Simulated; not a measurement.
**Al: single points about a listed cell**

Aim: see how energy, forces, stress and gap of Al answer to random distortions, swapped elements, other functionals. Nothing is relaxed unless a step says so.

Computed with an electronic-structure code (DFT PBE, scalar-relativistic, plane waves, PAW, unless a step's input says otherwise).

**1. The system as given**

It takes space group Im-3m (No. 229, cubic). The conventional cell has a = 3.182 Å, b = 3.182 Å, c = 3.182 Å, α = 90.00°, β = 90.00°, γ = 90.00°. Al (site symmetry m-3m) is surrounded by 8 Al at 2.76 Å.

As a file:

```
CELL_PARAMETERS angstrom
-1.59122 1.59122 1.59122
1.59122 -1.59122 1.59122
1.59122 1.59122 -1.59122
ATOMIC_POSITIONS crystal
Al 0.00000 0.00000 0.00000
```

The structure comes from the Materials Project (structure only).

**2. Another functional, on a distorted cell: r2SCAN**

Against the listed cell: strain xx, yy, zz, yz, xz, xy = -1.2, -1.2, -1.2, +0.0, +0.0, +0.0 %.

Input file input.yaml:

```yaml
crystal:
  lattice:
    - [-1.5720445048, 1.5720445048, 1.5720445048]
    - [1.5720445048, -1.5720445048, 1.5720445048]
    - [1.5720445048, 1.5720445048, -1.5720445048]
  atoms:
    - { symbol: Al, position: [0.0, 0.0, 0.0] }
basis:
  ecutwfc: 500
kpoints:
  mp_grid: { grid: [18, 18, 18] }
hamiltonian:
  xc: r2scan
scf:
  occupations: { method: gaussian, width: 0.1 }
output:
  forces: true
  stress: true
  eigenvalues: true
  write_density: true
  write_potential: true
  elf: true
  volumetric_format: npy
```

Launch:

```bash
> dft run input.yaml --threads 1 --pin off --max-ram 1331MiB --backend cpu --events-out ev --progress --plain --runs-dir out
```

Standard output, cut to the lines that bear on the results:

```text
Warning: RAYON_NUM_THREADS=1 ignored (pool sized by the plan → 1); use --threads N
[...]
Pseudopotentials: kind: paw
Pseudopotential: Al, paw, valence charge 3, recommended cutoff 500 eV (meta_gga), Al.paw
Functional definition: r2SCAN
[...]
Crystal: 1 atoms, lattice volume = 15.540 Å³
Basis set: ecut = 500 eV, 381 PW (Γ), exchange–correlation on 80×80×80 points (64 copies of the dense FFT grid, shifted against one another)
Bands: 6, of which v1, the nominal top of the filled ones, is band 2 counted from 1 (1 counted from 0)
Symmetry: 48 space group operations
Space group: Im-3m (ITA 229), of the structure as read, at distance tolerance 2.5e-5 Å
k-points: 195 of 5832
[...]
SCF iter   1: F=—  HF=-540.285500 eV  |F-HF|=—  |Δ(HF+E_count)|=         —  Δρ=3.93e-3  dr2=2.61e-3  dr2_τ=5.08e-3  ethr=1.77e-3  ⟨swp⟩=4.6  Hψ=10354  notcnv=0
[...]
SCF iter   6: F=-540.291553 eV  HF=-540.291553 eV  |F-HF|=4.07e-9  |Δ(HF+E_count)|=   2.72e-7  Δρ=1.59e-5  dr2=3.76e-8  dr2_τ=3.09e-11  ethr=3.33e-9  ⟨swp⟩=6.8  Hψ=5612  notcnv=0
[...]
SCF converged after 6 iterations
Free energy (F): -540.291553 eV
[...]
E sigma→0 (E₀):  -540.290460 eV
Entropy (-TS):   -0.002188 eV (-2.188 meV/atom)
Fermi energy:    8.665308 eV
[...]
--- Forces (eV/Å), atoms counted from 1 ---
  atom   1  Al    -0.00000000     0.00000000     0.00000000
[...]
--- Stress (GPa, compression-positive) ---
        3.762243       0.000000      -0.000000
       -0.000000       3.762243      -0.000000
        0.000000       0.000000       3.762243
  P = ⅓ Tr σ = 3.7622 GPa (37.622 kbar)
--- Band table (eV; the first three rows and the last of 195) ---
  k-point 0: bands = ["-3.6634", "22.9817", "22.9817", "22.9817", "25.5216", "25.5216"]
[...]
```

It took 9.2 s on 1 thread of an x86-64 CPU, shared host; peak memory 0.34 GiB.

Axes a, b and c in the maps are those of this run's conventional cell (a, b, c = 3.144, 3.144, 3.144 Å).

Density in a lattice plane of the grid's cell (edges 3.14 and 3.14 Å, at 0.000 of the third edge), which holds Al.

Values in e/Å³, 12 rows by 12 columns:
```
0.07 0.08 0.13 0.20 0.21 0.19 0.18 0.19 0.21 0.20 0.13 0.08
0.11 0.13 0.18 0.21 0.21 0.19 0.18 0.19 0.21 0.21 0.18 0.13
0.18 0.20 0.21 0.22 0.20 0.19 0.18 0.19 0.20 0.22 0.21 0.20
0.20 0.21 0.21 0.20 0.19 0.18 0.18 0.18 0.19 0.20 0.21 0.21
0.19 0.19 0.19 0.19 0.18 0.18 0.18 0.18 0.18 0.19 0.19 0.19
0.18 0.18 0.18 0.18 0.18 0.18 0.18 0.18 0.18 0.18 0.18 0.18
0.19 0.19 0.19 0.19 0.18 0.18 0.18 0.18 0.18 0.19 0.19 0.19
0.20 0.21 0.21 0.20 0.19 0.18 0.18 0.18 0.19 0.20 0.21 0.21
0.18 0.20 0.21 0.22 0.20 0.19 0.18 0.19 0.20 0.22 0.21 0.20
0.11 0.13 0.18 0.21 0.21 0.19 0.18 0.19 0.21 0.21 0.18 0.13
0.07 0.08 0.13 0.20 0.21 0.19 0.18 0.19 0.21 0.20 0.13 0.08
0.06 0.07 0.11 0.18 0.20 0.19 0.18 0.19 0.20 0.18 0.11 0.07
```
Columns run along the first of these edges and rows up along the second, over one cell in 12 and 12 even steps from the bottom left corner. Atoms in the plane (fractional): Al at (0.00, 0.00).

ELF in the same plane.

Ten even steps from ' ' (0.02) to '@' (0.59):
```
....    ..--**%%%%%%%%%%##%%%%%%%%%%**--..    ..
        ::==##%%@@@@%%%%##%%%%@@@@%%##==::      
    ..::==**%%@@@@@@%%%%##%%%%@@@@@@%%**==::..  
::::--==**%%@@@@@@%%%%%%%%%%%%%%@@@@@@%%**==--::
++**##%%@@@@@@@@@@%%%%%%%%%%%%%%@@@@@@@@@@%%##**
%%%%%%@@@@@@@@@@@@%%%%%%%%%%%%%%@@@@@@@@@@@@%%%%
%%%%@@@@@@@@@@%%%%%%%%%%##%%%%%%%%%%@@@@@@@@@@%%
%%%%%%%%%%%%%%%%%%%%%%######%%%%%%%%%%%%%%%%%%%%
%%%%%%%%%%%%%%%%%%%%##########%%%%%%%%%%%%%%%%%%
########%%%%%%%%%%##############%%%%%%%%%%######
%%%%%%%%%%%%%%%%%%%%##########%%%%%%%%%%%%%%%%%%
%%%%%%%%%%%%%%%%%%%%%%######%%%%%%%%%%%%%%%%%%%%
%%%%@@@@@@@@@@%%%%%%%%%%##%%%%%%%%%%@@@@@@@@@@%%
%%%%%%@@@@@@@@@@@@%%%%%%%%%%%%%%@@@@@@@@@@@@%%%%
++**##%%@@@@@@@@@@%%%%%%%%%%%%%%@@@@@@@@@@%%##**
::::--==**%%@@@@@@%%%%%%%%%%%%%%@@@@@@%%**==--::
    ..::==**%%@@@@@@%%%%##%%%%@@@@@@%%**==::..  
        ::==##%%@@@@%%%%##%%%%@@@@%%##==::      
....    ..--**%%%%%%%%%%##%%%%%%%%%%**--..    ..
......    ::++##%%%%%%%%##%%%%%%%%##++::    ....
```
Columns run along the first of these edges and rows up along the second, over one cell in 24 and 20 even steps from the bottom left corner. Atoms in the plane (fractional): Al at (0.00, 0.00).

Both are smooth fields of the valence electrons: close to the nuclei they are not physical.

Maxima of ELF outside the ion cores: 0.64 on the Al–Al line, 1.4 Å from Al.

**3. A random distortion, cell strained**

The change: strain xx, yy, zz, yz, xz, xy = +0.1, -0.3, +0.0, +0.5, -0.1, +0.2 %.

Input file input.yaml:

```yaml
crystal:
  lattice:
    - [-1.5917915287, 1.5920938603, 1.6003045487]
    - [1.5895956469, -1.5761816734, 1.58219648]
    - [1.5971698479, 1.5815599926, -1.5843923618]
  atoms:
    - { symbol: Al, position: [0.0, 0.0, 0.0] }
basis:
  ecutwfc: 420
kpoints:
  mp_grid: { grid: [16, 16, 16] }
hamiltonian:
  xc: pbe
scf:
  occupations: { method: gaussian, width: 0.1 }
output:
  forces: true
  stress: true
  eigenvalues: true
```

Launch:

```bash
> dft run input.yaml --threads 1 --pin off --max-ram 1331MiB --backend cpu --events-out ev --progress --plain --runs-dir out
```

Standard output, cut to the lines that bear on the results:

```text
Warning: RAYON_NUM_THREADS=1 ignored (pool sized by the plan → 1); use --threads N
[...]
Pseudopotentials: kind: paw
Pseudopotential: Al, paw, valence charge 3, recommended cutoff 420 eV (normal), Al.paw
Functional definition: PBE
[...]
Crystal: 1 atoms, lattice volume = 16.093 Å³
Basis set: ecut = 420 eV, 321 PW (Γ), exchange–correlation on 40×40×40 points (8 copies of the dense FFT grid, shifted against one another)
Bands: 6, of which v1, the nominal top of the filled ones, is band 2 counted from 1 (1 counted from 0)
Symmetry: 2 space group operations
Space group: P-1 (ITA 2), of the structure as read, at distance tolerance 2.5e-5 Å
k-points: 2052 of 4096
[...]
SCF iter   1: F=—  HF=-537.393807 eV  |F-HF|=—  |Δ(HF+E_count)|=         —  Δρ=5.87e-4  dr2=3.58e-5  ethr=1.77e-3  ⟨swp⟩=4.6  Hψ=107842  notcnv=0
[...]
SCF iter   6: F=-537.393814 eV  HF=-537.393814 eV  |F-HF|=2.27e-13  |Δ(HF+E_count)|=  4.66e-12  Δρ=8.23e-9  dr2=3.46e-15  ethr=1.00e-12  ⟨swp⟩=2.0  Hψ=40059  notcnv=0
[...]
SCF converged after 6 iterations
Free energy (F): -537.393814 eV
[...]
E sigma→0 (E₀):  -537.392227 eV
Entropy (-TS):   -0.003173 eV (-3.173 meV/atom)
Fermi energy:    8.202567 eV
[...]
--- Forces (eV/Å), atoms counted from 1 ---
  atom   1  Al     0.00000000     0.00000000     0.00000000
[...]
--- Stress (GPa, compression-positive) ---
        4.104690       0.030444       0.004846
        0.030444       3.556250       0.081672
        0.004846       0.081672       3.975488
  P = ⅓ Tr σ = 3.8788 GPa (38.788 kbar)
--- Band table (eV; the first three rows and the last of 2052) ---
  k-point 0: bands = ["-3.0908", "21.4086", "21.5436", "21.5685", "23.1530", "23.2522"]
[...]
```

It took 29 s on 1 thread of an x86-64 CPU, shared host; peak memory 0.56 GiB.

**4. The same system, input altered**

Changes to input.yaml since step 3:

```diff
@@ -9,2 +9,3 @@
   ecutwfc: 420
+  ecutrho_ratio: 2
 kpoints:
@@ -15,5 +16,6 @@
   occupations: { method: gaussian, width: 0.1 }
+  max_iter: 100
 output:
   forces: true
+  eigenvalues: true
   stress: true
-  eigenvalues: true
```

Launch:

```bash
> dft run input.yaml --threads 1 --pin off --max-ram 1331MiB --backend cpu --events-out ev --progress --plain --runs-dir out
```

Standard output, cut to the lines that bear on the results:

```text
Warning: basis.ecutrho_ratio = 2 (ecutrho = 840 eV) is below the records' recommended 1680 eV
settings of this run that can trade accuracy for cost: basis.ecutrho_ratio < 4. Do not mix this run's numbers with those of runs without the same settings; the input reference describes each key
Warning: RAYON_NUM_THREADS=1 ignored (pool sized by the plan → 1); use --threads N
[...]
Pseudopotentials: kind: paw
Pseudopotential: Al, paw, valence charge 3, recommended cutoff 420 eV (normal), Al.paw
Functional definition: PBE
[...]
Crystal: 1 atoms, lattice volume = 16.093 Å³
Basis set: ecut = 420 eV, 321 PW (Γ), exchange–correlation on 32×32×32 points (8 copies of the dense FFT grid, shifted against one another)
Bands: 6, of which v1, the nominal top of the filled ones, is band 2 counted from 1 (1 counted from 0)
Symmetry: 2 space group operations
Space group: P-1 (ITA 2), of the structure as read, at distance tolerance 2.5e-5 Å
k-points: 2052 of 4096
[...]
SCF iter   1: F=—  HF=-537.393819 eV  |F-HF|=—  |Δ(HF+E_count)|=         —  Δρ=5.75e-4  dr2=3.53e-5  ethr=1.77e-3  ⟨swp⟩=4.6  Hψ=108074  notcnv=0
[...]
SCF iter   6: F=-537.393969 eV  HF=-537.393969 eV  |F-HF|=2.27e-13  |Δ(HF+E_count)|=  1.82e-12  Δρ=3.34e-9  dr2=7.91e-16  ethr=1.00e-12  ⟨swp⟩=2.0  Hψ=40051  notcnv=0
[...]
SCF converged after 6 iterations
Free energy (F): -537.393969 eV
[...]
E sigma→0 (E₀):  -537.392383 eV
Entropy (-TS):   -0.003173 eV (-3.173 meV/atom)
Fermi energy:    8.202442 eV
[...]
--- Forces (eV/Å), atoms counted from 1 ---
  atom   1  Al     0.00000000     0.00000000     0.00000000
[...]
--- Stress (GPa, compression-positive) ---
        4.109108       0.030471       0.004823
        0.030471       3.560689       0.081738
        0.004823       0.081738       3.979938
  P = ⅓ Tr σ = 3.8832 GPa (38.832 kbar)
--- Band table (eV; the first three rows and the last of 2052) ---
  k-point 0: bands = ["-3.0909", "21.4086", "21.5436", "21.5685", "23.1526", "23.2518"]
[...]
settings of this run that can trade accuracy for cost: basis.ecutrho_ratio < 4. Do not mix this run's numbers with those of runs without the same settings; the input reference describes each key
```

Run time: 39 s. Hardware: 1 thread of an x86-64 CPU, shared host; peak memory 0.67 GiB.

**5. Can this result be trusted?**

The program finished normally, with warnings (cutoff below recommended). Its log warns: «basis.ecutrho_ratio = 2 (ecutrho = 840 eV) is below the records' recommended 1680 eV»

The suspect setting: basis.ecutrho_ratio is 2. The risk: density grid too coarse. No harm here: the energy lies within 1 meV an atom of the sound run's.

To undo it: delete basis.ecutrho_ratio (the default then holds).

```
    run     ending  energy change  pressure (GPa)  gap (eV)  force (eV/Å)  cycles  time
 step 3  converged              0             3.9      0.00          0.00       6  29 s
altered  converged  -0.2 meV/atom             3.9      0.00          0.00       6  39 s
```

Changing the numerical grids hardly moves the energy: -0.2 meV/atom.

**6. A random distortion, cell strained**

Against the listed cell: strain xx, yy, zz, yz, xz, xy = -0.5, +0.4, -3.1, -1.0, +0.8, +0.1 %.

Input file input.yaml:

```yaml
crystal:
  lattice:
    - [-1.5688461552, 1.5788867452, 1.512978467]
    - [1.5954513317, -1.6116658502, 1.5723627485]
    - [1.5722513632, 1.6150710582, -1.545757572]
  atoms:
    - { symbol: Al, position: [0.0, 0.0, 0.0] }
basis:
  ecutwfc: 420
kpoints:
  mp_grid: { grid: [16, 16, 16] }
hamiltonian:
  xc: pbe
scf:
  occupations: { method: gaussian, width: 0.1 }
output:
  forces: true
  stress: true
  eigenvalues: true
```

Launch:

```bash
> dft run input.yaml --threads 1 --pin off --max-ram 1331MiB --backend cpu --events-out ev --progress --plain --runs-dir out
```

Standard output, cut to the lines that bear on the results:

```text
Warning: RAYON_NUM_THREADS=1 ignored (pool sized by the plan → 1); use --threads N
[...]
Pseudopotentials: kind: paw
Pseudopotential: Al, paw, valence charge 3, recommended cutoff 420 eV (normal), Al.paw
Functional definition: PBE
[...]
Crystal: 1 atoms, lattice volume = 15.605 Å³
Basis set: ecut = 420 eV, 321 PW (Γ), exchange–correlation on 36×40×40 points (8 copies of the dense FFT grid, shifted against one another)
Bands: 6, of which v1, the nominal top of the filled ones, is band 2 counted from 1 (1 counted from 0)
Symmetry: 2 space group operations
Space group: P-1 (ITA 2), of the structure as read, at distance tolerance 2.5e-5 Å
k-points: 2052 of 4096
[...]
SCF iter   1: F=—  HF=-537.380070 eV  |F-HF|=—  |Δ(HF+E_count)|=         —  Δρ=5.90e-4  dr2=3.28e-5  ethr=1.77e-3  ⟨swp⟩=4.5  Hψ=107719  notcnv=0
[...]
SCF iter   6: F=-537.380088 eV  HF=-537.380088 eV  |F-HF|=1.48e-12  |Δ(HF+E_count)|=  6.34e-11  Δρ=1.21e-7  dr2=6.61e-13  ethr=1.00e-12  ⟨swp⟩=2.0  Hψ=43134  notcnv=0
[...]
SCF converged after 6 iterations
Free energy (F): -537.380088 eV
[...]
E sigma→0 (E₀):  -537.378999 eV
Entropy (-TS):   -0.002178 eV (-2.178 meV/atom)
Fermi energy:    8.523326 eV
[...]
--- Forces (eV/Å), atoms counted from 1 ---
  atom   1  Al     0.00000000     0.00000000     0.00000000
[...]
--- Stress (GPa, compression-positive) ---
        7.095311      -0.198644      -0.678133
       -0.198644       7.347371       0.555754
       -0.678133       0.555754       5.514447
  P = ⅓ Tr σ = 6.6524 GPa (66.524 kbar)
--- Band table (eV; the first three rows and the last of 2052) ---
  k-point 0: bands = ["-2.9776", "21.5059", "22.1537", "22.3751", "23.7377", "23.8670"]
[...]
```

It took 30 s on 1 thread of an x86-64 CPU, shared host; peak memory 0.56 GiB.

**7. Substitution of an element, cell strained: Al → Sc, first probe**

The change: Sc takes all sites of Al, and lengths are scaled by 1.243 as a first guess of the size; strain xx, yy, zz, yz, xz, xy = +1.6, +1.6, +1.6, +0.0, +0.0, +0.0 %.

Input file input.yaml:

```yaml
crystal:
  lattice:
    - [-2.0093129, 2.0093129, 2.0093129]
    - [2.0093129, -2.0093129, 2.0093129]
    - [2.0093129, 2.0093129, -2.0093129]
  atoms:
    - { symbol: Sc, position: [0.0, 0.0, 0.0] }
basis:
  ecutwfc: 420
kpoints:
  mp_grid: { grid: [6, 6, 6] }
hamiltonian:
  xc: pbe
scf:
  occupations: { method: gaussian, width: 0.1 }
output:
  forces: true
  stress: true
  eigenvalues: true
```

Launch:

```bash
> dft run input.yaml --threads 1 --pin off --max-ram 1331MiB --backend cpu --events-out ev --progress --plain --runs-dir out
```

Standard output, cut to the lines that bear on the results:

```text
[...]
SCF converged after 6 iterations
Free energy (F): -2135.454258 eV
[...]
E sigma→0 (E₀):  -2135.445411 eV
Entropy (-TS):   -0.017693 eV (-17.693 meV/atom)
Fermi energy:    6.523860 eV
[...]
--- Forces (eV/Å), atoms counted from 1 ---
  atom   1  Sc    -0.00000000     0.00000000    -0.00000000
[...]
--- Stress (GPa, compression-positive) ---
       -9.035358       0.000000       0.000000
       -0.000000      -9.035358      -0.000000
       -0.000000       0.000000      -9.035358
  P = ⅓ Tr σ = -9.0354 GPa (-90.354 kbar)
--- Band table (eV; the first three rows and the last of 16) ---
  k-point 0: bands = ["-43.7427", "-22.2400", "-22.2400", "-22.2400", "1.9277", "7.6244", "7.6244", "7.6244", "8.6126", "8.6126"]
[...]
```

It took 1.6 s on 1 thread of an x86-64 CPU, shared host; peak memory 0.29 GiB.

**8. Substitution of an element, cell strained: Al → Sc**

Changes to input.yaml since step 7:

```diff
@@ -10,3 +10,3 @@
 kpoints:
-  mp_grid: { grid: [6, 6, 6] }
+  mp_grid: { grid: [14, 14, 14] }
 hamiltonian:
@@ -19 +19,5 @@
   eigenvalues: true
+  write_density: true
+  write_potential: true
+  elf: true
+  volumetric_format: npy
```

Launch:

```bash
> dft run input.yaml --threads 1 --pin off --max-ram 1331MiB --backend cpu --events-out ev --progress --plain --runs-dir out
```

Standard output, cut to the lines that bear on the results:

```text
Warning: RAYON_NUM_THREADS=1 ignored (pool sized by the plan → 1); use --threads N
[...]
Pseudopotentials: kind: paw
Pseudopotential: Sc, paw, valence charge 11, recommended cutoff 420 eV (normal), Sc.paw
Functional definition: PBE
[...]
Crystal: 1 atoms, lattice volume = 32.449 Å³
Basis set: ecut = 420 eV, 627 PW (Γ), exchange–correlation on 48×48×48 points (8 copies of the dense FFT grid, shifted against one another)
Bands: 10, of which v1, the nominal top of the filled ones, is band 6 counted from 1 (5 counted from 0)
Symmetry: 48 space group operations
Space group: Im-3m (ITA 229), of the structure as read, at distance tolerance 3.2e-5 Å
k-points: 104 of 2744
[...]
SCF iter   1: F=—  HF=-2135.451838 eV  |F-HF|=—  |Δ(HF+E_count)|=         —  Δρ=3.02e-3  dr2=1.86e-3  ethr=1.77e-3  ⟨swp⟩=4.1  Hψ=5327  notcnv=0
[...]
SCF iter   6: F=-2135.451779 eV  HF=-2135.451779 eV  |F-HF|=2.89e-9  |Δ(HF+E_count)|=   4.76e-8  Δρ=5.91e-6  dr2=9.29e-9  ethr=9.09e-10  ⟨swp⟩=7.4  Hψ=6076  notcnv=0
[...]
SCF converged after 6 iterations
Free energy (F): -2135.451779 eV
[...]
E sigma→0 (E₀):  -2135.443399 eV
Entropy (-TS):   -0.016759 eV (-16.759 meV/atom)
Fermi energy:    6.532405 eV
[...]
--- Forces (eV/Å), atoms counted from 1 ---
  atom   1  Sc    -0.00000000     0.00000000    -0.00000000
[...]
--- Stress (GPa, compression-positive) ---
       -8.974117      -0.000000       0.000000
       -0.000000      -8.974117      -0.000000
        0.000000      -0.000000      -8.974117
  P = ⅓ Tr σ = -8.9741 GPa (-89.741 kbar)
--- Band table (eV; the first three rows and the last of 104) ---
  k-point 0: bands = ["-43.7627", "-22.2588", "-22.2588", "-22.2588", "1.9264", "7.6113", "7.6113", "7.6113", "8.5996", "8.5996"]
[...]
```

It took 5.9 s on 1 thread of an x86-64 CPU, shared host; peak memory 0.34 GiB.

Axes a, b and c in the maps are those of this run's conventional cell (a, b, c = 4.019, 4.019, 4.019 Å).

Density in a lattice plane of the grid's cell (edges 4.02 and 4.02 Å, at 0.000 of the third edge), which holds Sc.

Ten even steps from '0' (0.08 e/Å³) to '9' (7.40 e/Å³):
```
997521000000000000012579
775310000000000000001357
432100000000000000000123
110000000000000000000001
000000000000000000000000
000000000000000000000000
000000000000000000000000
000000000000000000000000
000000000000000000000000
000000000000000000000000
000000000000000000000000
000000000000000000000000
000000000000000000000000
000000000000000000000000
000000000000000000000000
110000000000000000000001
432100000000000000000123
775310000000000000001357
997521000000000000012579
998631000000000000013689
```
Columns run along the first of these edges and rows up along the second, over one cell in 24 and 20 even steps from the bottom left corner. Atoms in the plane (fractional): Sc at (0.00, 0.00).

ELF in the same plane.

Values, 12 rows by 12 columns:
```
0.47 0.67 0.64 0.15 0.17 0.49 0.63 0.49 0.17 0.15 0.64 0.67
0.72 0.64 0.31 0.08 0.25 0.55 0.64 0.55 0.25 0.08 0.32 0.64
0.24 0.15 0.08 0.15 0.41 0.60 0.65 0.60 0.41 0.14 0.08 0.15
0.16 0.17 0.25 0.41 0.56 0.63 0.64 0.63 0.56 0.41 0.25 0.17
0.46 0.49 0.55 0.60 0.63 0.63 0.63 0.63 0.63 0.60 0.55 0.49
0.62 0.63 0.64 0.65 0.64 0.63 0.62 0.63 0.64 0.65 0.64 0.63
0.46 0.49 0.55 0.60 0.63 0.63 0.63 0.63 0.63 0.60 0.55 0.49
0.16 0.17 0.25 0.41 0.56 0.63 0.64 0.63 0.56 0.41 0.25 0.17
0.24 0.15 0.08 0.14 0.41 0.60 0.65 0.60 0.41 0.15 0.08 0.15
0.72 0.64 0.32 0.08 0.25 0.55 0.64 0.55 0.25 0.08 0.31 0.64
0.47 0.67 0.64 0.15 0.17 0.49 0.63 0.49 0.17 0.15 0.64 0.67
0.00 0.47 0.72 0.24 0.16 0.46 0.62 0.46 0.16 0.24 0.72 0.47
```
Columns run along the first of these edges and rows up along the second, over one cell in 12 and 12 even steps from the bottom left corner. Atoms in the plane (fractional): Sc at (0.00, 0.00).

Both are smooth fields of the valence electrons: close to the nuclei they are not physical.

The highest ELF values outside the cores: 0.65 between the atoms, 2.2 Å from Sc.

**9. Results**

```
step                                                case  energy (meV/atom)  pressure (GPa)  largest force (eV/Å)  gap on the mesh (eV)
   2     another functional, on a distorted cell: r2SCAN                n/a             3.8                  0.00                  0.00
   3                  a random distortion, cell strained               +0.0             3.9                  0.00                  0.00
   6                  a random distortion, cell strained              +13.2             6.7                  0.00                  0.00
   8  substitution of an element, cell strained: Al → Sc                n/a            -9.0                  0.00                  0.00
```

Energies are counted from step 3, with the smearing taken to zero. Other atoms or functionals have another zero of energy (n/a). A gap of 0.00 means none on the mesh at this level.

With one atom in the cell, moving it shifts the whole crystal, so no force arises from that. The distorted cells of the listed formula and level show no gap on the mesh.
